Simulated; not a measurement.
Crystal: SnS.

```
Sn S
1.0
     0.00000    2.90000    2.90000
     2.90000    0.00000    2.90000
     2.90000    2.90000    0.00000
Sn S
1 1
Direct
  0.50000 0.50000 0.50000
  0.00000 0.00000 0.00000
```

Measurements of this composition are mostly on another form, of space group No. 62.

Base run:

```yaml
Program: an electronic-structure code
Functional: RPBE
Potentials_or_basis: all-electron LAPW, scalar-relativistic
Cutoff: 181 eV (chosen from the basis error)
Basis_error_allowed: 0.001 eV/atom
k_mesh: 8 × 8 × 8
Occupations: fermi-dirac, width 0.05 eV
Spin: no spin polarisation
```

Its results: pressure 3.1 GPa.

Problem. After a change of settings the same cell gave: pressure 2.6 GPa. Which change was it?
A. functional from RPBE to BLYP
B. functional from RPBE to LDA
C. functional from RPBE to revPBE
D. functional from RPBE to PBEsol

Solution. C.

Runs at the PBE level aren't shown here.

Time and hardware: 5 timed runs behind this (inputs of 2 atoms) needed 9.1 to 9.6 s of wall time each (median 9.4 s), on one thread of Arm Neoverse V1. The hosts were shared, and the program was a development build.
